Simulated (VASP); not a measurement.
# HgSe (F-43m) in VASP: further runs

One crystal, HgSe, is run at these levels: LDA, PBEsol; tasks: band structure.

All numbers are computed with VASP 6.6.1; they aren't measurements. Logs are shortened: lines on timing, memory, paths and dates and some standing lists are left out, and cuts for length are marked.

### 1 The structure

It takes space group F-43m (No. 216, cubic). Conventional cell: a = 6.078 Å, b = 6.078 Å, c = 6.078 Å, α = 90.00°, β = 90.00°, γ = 90.00°. Around Hg (site symmetry -43m) lie 4 Se at 2.63 Å. Se (site symmetry -43m) has 4 Hg at 2.63 Å as nearest neighbours.

### 2 Band structure, LDA

The input, INCAR:

```
ALGO = Normal
EDIFF = 1E-6
ENCUT = 520
GGA = CA
ISIF = 2
ISMEAR = -1
LASPH = T
LCHARG = F
LREAL = F
LWAVE = F
NBANDS = 16
NELM = 60
PREC = Accurate
SIGMA = 0.05
```

The input, KPOINTS:

```
k-points
0
Gamma
  8 8 8
```

The input, POSCAR:

```
HgSe
1.0
    0.0000000000      3.0390000000      3.0390000000
    3.0390000000      0.0000000000      3.0390000000
    3.0390000000      3.0390000000      0.0000000000
Hg Se
1 1
Direct
    0.0000000000      0.0000000000      0.0000000000
    0.7500000000      0.7500000000      0.7500000000
```

The input, KPOINTS_OPT:

```
path GXWKGLUWLK,UX
10
line-mode
reciprocal
 0.0000000000  0.0000000000  0.0000000000  G
 0.5000000000  0.0000000000  0.5000000000  X

 0.5000000000  0.0000000000  0.5000000000  X
 0.5000000000  0.2500000000  0.7500000000  W

 0.5000000000  0.2500000000  0.7500000000  W
 0.3750000000  0.3750000000  0.7500000000  K

 0.3750000000  0.3750000000  0.7500000000  K
 0.0000000000  0.0000000000  0.0000000000  G

 0.0000000000  0.0000000000  0.0000000000  G
 0.5000000000  0.5000000000  0.5000000000  L

 0.5000000000  0.5000000000  0.5000000000  L
 0.6250000000  0.2500000000  0.6250000000  U

 0.6250000000  0.2500000000  0.6250000000  U
 0.5000000000  0.2500000000  0.7500000000  W

 0.5000000000  0.2500000000  0.7500000000  W
 0.5000000000  0.5000000000  0.5000000000  L

 0.5000000000  0.5000000000  0.5000000000  L
 0.3750000000  0.3750000000  0.7500000000  K

 0.6250000000  0.2500000000  0.6250000000  U
 0.5000000000  0.0000000000  0.5000000000  X
```

Potentials or basis: VASP PAW LDA potentials, release 64 (Hg, Se).

The run is started by

```bash
$ cat potpaw_LDA.64/Hg/POTCAR potpaw_LDA.64/Se/POTCAR > POTCAR
$ mpirun -np 1 vasp_std > vasp.out
```

OUTCAR:

```text
EDIFF = 1E-6
   ENCUT = 520
   GGA = CA
   ISIF = 2
   ISMEAR = -1
   LASPH = T
   LREAL = F
   NELM = 60
   PREC = Accurate

 ion  position               nearest neighbor table
   1  0.000  0.000  0.000-   2 2.63   2 2.63   2 2.63   2 2.63
   2  0.750  0.750  0.750-   1 2.63   1 2.63   1 2.63   1 2.63

  LATTYP: Found a face centered cubic cell.
 ALAT       =     6.0780000000

  Lattice vectors:

 A1 = (   0.0000000000,   3.0390000000,   3.0390000000)
 A2 = (   3.0390000000,   0.0000000000,   3.0390000000)
 A3 = (   3.0390000000,   3.0390000000,   0.0000000000)

Analysis of symmetry for initial positions (statically):
=====================================================================
 Subroutine PRICEL returns:
 Original cell was already a primitive cell.

 Routine SETGRP: Setting up the symmetry group for a
 face centered cubic supercell.

 Subroutine GETGRP returns: Found 24 space group operations
 (whereof 24 operations were pure point group operations)
 out of a pool of 48 trial point group operations.

The static configuration has the point symmetry T_d .

Analysis of symmetry for dynamics (positions and initial velocities):
=====================================================================
 Subroutine PRICEL returns:
 Original cell was already a primitive cell.

 Routine SETGRP: Setting up the symmetry group for a
 face centered cubic supercell.

 Subroutine GETGRP returns: Found 24 space group operations
 (whereof 24 operations were pure point group operations)
 out of a pool of 48 trial point group operations.

The dynamic configuration has the point symmetry T_d .

 Subroutine INISYM returns: Found 24 space group operations
 (whereof 24 operations are pure point group operations),
 and found     1 'primitive' translations

----------------------------------------------------------------------------------------

                                     Primitive cell

  volume of cell :      56.1335

  direct lattice vectors                    reciprocal lattice vectors
     0.000000000  3.039000000  3.039000000    -0.164527805  0.164527805  0.164527805
     3.039000000  0.000000000  3.039000000     0.164527805 -0.164527805  0.164527805
     3.039000000  3.039000000  0.000000000     0.164527805  0.164527805 -0.164527805

  length of vectors
     4.297795016  4.297795016  4.297795016     0.284970518  0.284970518  0.284970518

  position of ions in fractional coordinates (direct lattice)
     0.000000000  0.000000000  0.000000000
     0.750000000  0.750000000  0.750000000

  ion indices of the primitive-cell ions
   primitive index   ion index
                 1           1
                 2           2

----------------------------------------------------------------------------------------

 KPOINTS: k-points

Automatic generation of k-mesh.
 Grid dimensions read from file:
 generate k-points for:    8    8    8

 Generating k-lattice:

  Cartesian coordinates                     Fractional coordinates (reciprocal lattice)
    -0.020565976  0.020565976  0.020565976     0.125000000  0.000000000  0.000000000
     0.020565976 -0.020565976  0.020565976     0.000000000  0.125000000  0.000000000
     0.020565976  0.020565976 -0.020565976     0.000000000  0.000000000  0.125000000

  Length of vectors
     0.035621315  0.035621315  0.035621315

  Shift w.r.t. Gamma in fractional coordinates (k-lattice)
     0.000000000  0.000000000  0.000000000

 Subroutine IBZKPT returns following result:
 ===========================================

 Found     29 irreducible k-points:

 Following reciprocal coordinates:
            Coordinates               Weight
  0.000000  0.000000  0.000000      1.000000
  0.125000  0.000000  0.000000      8.000000
  0.250000  0.000000  0.000000      8.000000
  0.375000  0.000000  0.000000      8.000000
  0.500000  0.000000  0.000000      4.000000
  0.125000  0.125000  0.000000      6.000000
[... 16 lines left out ...]
  0.500000  0.250000  0.125000     48.000000
 -0.375000  0.250000  0.125000     24.000000
 [... further k-points ...]
   k-points           NKPTS =     29   k-points in BZ     NKDIM =     29   number of bands    NBANDS=     16
   number of dos      NEDOS =    301   number of ions     NIONS =      2
   total plane-waves  NPLWV =  32768
   dimension x,y,z NGX =    32 NGY =   32 NGZ =   32
   dimension x,y,z NGXF=    64 NGYF=   64 NGZF=   64
   ions per type =               1   1
   NGX,Y,Z   is equivalent  to a cutoff of  12.38, 12.38, 12.38 a.u.
   NGXF,Y,Z  is equivalent  to a cutoff of  24.76, 24.76, 24.76 a.u.
 SYSTEM =  unknown system
   PREC   = accura    normal or accurate (medium, high low for compatibility)
   ISTART =      0    job   : 0-new  1-cont  2-samecut
   ICHARG =      2    charge: 1-file 2-atom 10-const
   ISPIN  =      1    spin polarized calculation?
   LNONCOLLINEAR =      F non collinear calculations
   LSORBIT =      F    spin-orbit coupling
   LASPH  =      T    aspherical Exc in radial PAW
   ENCUT  =  520.0 eV  38.22 Ry    6.18 a.u.   7.99  7.99  7.99*2*pi/ulx,y,z
   NELM   =     60;   NELMIN=  2; NELMDL= -5     # of ELM steps
   EDIFF  = 0.1E-05   stopping-criterion for ELM
   LREAL  =      F    real-space projection
   EDIFFG = 0.1E-04   stopping-criterion for IOM
   NSW    =      0    number of steps for IOM
   IBRION =     -1    ionic relax: 0-MD 1-quasi-New 2-CG
   NFREE  =      0    steps in history (QN), initial steepest desc. (CG)
   ISIF   =      2    stress and relaxation
   ISYM   =      2    0-nonsym 1-usesym 2-fastsym
   POTIM  = 0.5000    time-step for ionic-motion
   TEBEG  =    0.0;   TEEND  =   0.0 temperature during run
   PSTRESS=    0.0 pullay stress
   NELECT =      18.0000    total number of electrons
   NUPDOWN=      -1.0000    fix difference up-down
   EMIN   =  10.00;   EMAX   =-10.00  energy-range for DOS
   EFERMI =   0.00;   METHOD = LEGACY
   ISMEAR =    -1;   SIGMA  =   0.05  broadening in eV -4-tet -1-fermi 0-gaus
   EFERMI_NEDOS =   21; number of points for ismear=-14 and -15
   IALGO  =     38    algorithm
   IMIX   =      4    mixing-type and parameters
     AMIX     =   0.40;   BMIX     =  1.00
     AMIX_MAG =   1.60;   BMIX_MAG =  1.00
  volume/ion in A,a.u.               =      28.07       189.40
  Fermi-wavevector in a.u.,A,eV,Ry     =   1.120534  2.117502 17.083421  1.255596
  Thomas-Fermi vector in A             =   2.257181
   LORBIT       =      0    0 simple, 1 ext, 2 COOP (PROOUT), +10 PAW based schemes
   GGA     = CA    functional components
   LHFCALC =     F    Hartree Fock is set to
   AEXX    =    0.0000 exact exchange contribution
   IVDW    =     0    specifies the selected vdW correction
   LEPSILON=     F    determine dielectric tensor
   LRPA    =     F    only Hartree local field effects (RPA)
 non-spin polarized calculation
  energy-cutoff  :      520.00
  volume of cell :       56.13
 maximum number of plane-waves:      1540
   NGX = 15   NGY = 15   NGZ = 15

 number of electron      18.0000002 magnetization

 Free energy of the ion-electron system (eV)
  ---------------------------------------------------
  ext. energy  EPLUGINS =         0.00000000
  ---------------------------------------------------
  free energy    TOTEN  =        -5.49296410 eV

  energy without entropy =       -5.49236880  energy(sigma->0) =       -5.49266645

 E-fermi :   1.6955     XC(G=0):  -9.4490

 val. band max:        1.6414011295   @ k =   0.0000   0.0000   0.0000
 cond. band min:       2.1818159842   @ k =   0.1250   0.0000   0.0000
 fundamental gap:      0.5404148547
 Fermi energy:         1.6955390686

 k-point     1 :       0.0000    0.0000    0.0000
  band No.  band energies     occupation
      1     -11.8790      2.00000
      2      -5.5765      2.00000
      3      -5.5765      2.00000
      4      -5.5765      2.00000
      5      -4.8258      2.00000
      6      -4.8258      2.00000
[... 8 lines left out ...]
     15      12.9455      0.00000
     16      12.9455      0.00000

 k-point     2 :       0.1250    0.0000    0.0000
  band No.  band energies     occupation
      1     -11.8114      2.00000
      2      -5.5507      2.00000
      3      -5.5457      2.00000
      4      -5.5457      2.00000
      5      -4.8285      2.00000
      6      -4.8285      2.00000
[... 8 lines left out ...]
     15      11.9977      0.00000
     16      11.9977      0.00000

 k-point     3 :       0.2500    0.0000    0.0000
  band No.  band energies     occupation
      1     -11.6432      2.00000
      2      -5.4775      2.00000
      3      -5.4775      2.00000
      4      -5.4132      2.00000
      5      -4.8235      2.00000
      6      -4.8235      2.00000
[... 8 lines left out ...]
     15      11.6979      0.00000
     16      11.6979      0.00000

 k-point     4 :       0.3750    0.0000    0.0000
  band No.  band energies     occupation
      1     -11.4677      2.00000
      2      -5.4222      2.00000
      3      -5.4222      2.00000
      4      -5.0356      2.00000
      5      -4.7972      2.00000
      6      -4.7972      2.00000
[... 8 lines left out ...]
     15      12.4330      0.00000
     16      12.4330      0.00000

 k-point     5 :       0.5000    0.0000    0.0000
  band No.  band energies     occupation
      1     -11.3929      2.00000
      2      -5.4043      2.00000
      3      -5.4043      2.00000
      4      -4.7785      2.00000
      5      -4.7785      2.00000
      6      -4.5050      2.00000
[... 8 lines left out ...]
     15      13.3936      0.00000
     16      13.3936      0.00000

 k-point     6 :       0.1250    0.1250    0.0000
  band No.  band energies     occupation
      1     -11.7888      2.00000
      2      -5.5795      2.00000
      3      -5.5164      2.00000
      4      -5.5164      2.00000
      5      -4.8509      2.00000
      6      -4.8093      2.00000
[... 8 lines left out ...]
     15      11.4231      0.00000
     16      12.9927      0.00000
[... 267 lines left out ...]
 k-point    21 :       0.5000    0.5000    0.0000
  band No.  band energies     occupation
      1     -11.2294      2.00000
      2      -5.4310      2.00000
      3      -5.0655      2.00000
      4      -5.0655      2.00000
      5      -4.7115      2.00000
      6      -4.4650      2.00000
[... 8 lines left out ...]
     15      13.3672      0.00000
     16      14.6562      0.00000

 k-point    22 :       0.3750    0.2500    0.1250
  band No.  band energies     occupation
      1     -11.5153      2.00000
      2      -5.4655      2.00000
      3      -5.3691      2.00000
      4      -5.3000      2.00000
      5      -4.8579      2.00000
      6      -4.7677      2.00000
[... 8 lines left out ...]
     15      12.9635      0.00000
     16      13.5844      0.00000

 k-point    23 :       0.5000    0.2500    0.1250
  band No.  band energies     occupation
      1     -11.3728      2.00000
      2      -5.3747      2.00000
      3      -5.3212      2.00000
      4      -5.0504      2.00000
      5      -4.7939      2.00000
      6      -4.7063      2.00000
[... 8 lines left out ...]
     15      13.1559      0.00000
     16      13.6978      0.00000

 k-point    24 :      -0.3750    0.2500    0.1250
  band No.  band energies     occupation
      1     -11.3127      2.00000
      2      -5.3559      2.00000
      3      -5.2959      2.00000
      4      -4.8838      2.00000
      5      -4.8077      2.00000
      6      -4.4378      2.00000
[... 8 lines left out ...]
     15      12.8760      0.00000
     16      13.7917      0.00000

 [... further k-points ...]
[... 5 lines left out ...]
  --------------------------------------------------------------------------------------
  -------------------------------------------------------------------------------------
  Total        0.0258762      0.0258762      0.0258762      0.0000000     -0.0000000      0.0000000
  in kB        0.7385655      0.7385655      0.7385655      0.0000000     -0.0000000      0.0000000
  external PRESSURE =       0.7385655 kB  Pullay stress =       0.0000000 kB

 VOLUME and BASIS-vectors are now :
 -----------------------------------------------------------------------------
  energy-cutoff  :      520.00
  volume of cell :       56.13
      direct lattice vectors                 reciprocal lattice vectors
     0.000000000  3.039000000  3.039000000    -0.164527805  0.164527805  0.164527805
     3.039000000  0.000000000  3.039000000     0.164527805 -0.164527805  0.164527805
     3.039000000  3.039000000  0.000000000     0.164527805  0.164527805 -0.164527805

 POSITION                                       TOTAL-FORCE (eV/Angst)
 -----------------------------------------------------------------------------------
      0.00000      0.00000      0.00000        -0.000000     -0.000000     -0.000000
      4.55850      4.55850      4.55850         0.000000      0.000000      0.000000
 -----------------------------------------------------------------------------------
    total drift:                                0.000000      0.000000      0.000000

  FREE ENERGIE OF THE ION-ELECTRON SYSTEM (eV)
  ---------------------------------------------------
  free  energy   TOTEN  =        -5.4929640984 eV

  energy  without entropy=       -5.4923687984  energy(sigma->0) =       -5.49266645
```

Wall time 51 s (1 thread of Intel Xeon Platinum 8259CL at 2.50GHz (Skylake/Cascade Lake), shared host); peak memory 0.18 GiB.

Results:

```
Free energy             : -5.4930 eV
Pressure                : 0.1 GPa
Band gap along the path : none (metal or under the smearing width)
```

Levels at the corners of the path, in eV from the Fermi level:
```tsv
point	band 5	band 6	band 7	band 8	band 9	band 10	band 11	band 12	band 13	band 14
Γ	-6.52	-6.52	-1.16	-0.05	-0.05	-0.05	5.33	5.33	5.33	8.18
X	-6.41	-6.16	-5.21	-2.39	-2.39	2.64	2.74	8.19	9.66	9.66
X	-6.41	-6.16	-5.21	-2.39	-2.39	2.64	2.74	8.19	9.66	9.66
W	-6.58	-5.90	-5.42	-2.86	-2.53	3.53	4.92	5.88	7.20	10.01
W	-6.58	-5.90	-5.42	-2.86	-2.53	3.53	4.92	5.88	7.20	10.01
K	-6.47	-5.99	-5.38	-3.01	-1.97	2.77	4.30	7.69	8.09	8.18
K	-6.47	-5.99	-5.38	-3.01	-1.97	2.77	4.30	7.69	8.09	8.18
Γ	-6.52	-6.52	-1.16	-0.05	-0.05	-0.05	5.33	5.33	5.33	8.18
Γ	-6.52	-6.52	-1.16	-0.05	-0.05	-0.05	5.33	5.33	5.33	8.18
L	-6.47	-6.20	-5.66	-1.04	-1.04	0.92	6.09	6.09	6.74	8.93
L	-6.47	-6.20	-5.66	-1.04	-1.04	0.92	6.09	6.09	6.74	8.93
U	-6.47	-5.99	-5.38	-3.01	-1.97	2.77	4.30	7.69	8.09	8.18
U	-6.47	-5.99	-5.38	-3.01	-1.97	2.77	4.30	7.69	8.09	8.18
W	-6.58	-5.90	-5.42	-2.86	-2.53	3.53	4.92	5.88	7.20	10.01
W	-6.58	-5.90	-5.42	-2.86	-2.53	3.53	4.92	5.88	7.20	10.01
L	-6.47	-6.20	-5.66	-1.04	-1.04	0.92	6.09	6.09	6.74	8.93
L	-6.47	-6.20	-5.66	-1.04	-1.04	0.92	6.09	6.09	6.74	8.93
K	-6.47	-5.99	-5.38	-3.01	-1.97	2.77	4.30	7.69	8.09	8.18
U	-6.47	-5.99	-5.38	-3.01	-1.97	2.77	4.30	7.69	8.09	8.18
X	-6.41	-6.16	-5.21	-2.39	-2.39	2.64	2.74	8.19	9.66	9.66
```

Caveat: spin-orbit coupling is left out, which moves the levels of the heavy elements.

(Continued in part 2 of 3.)
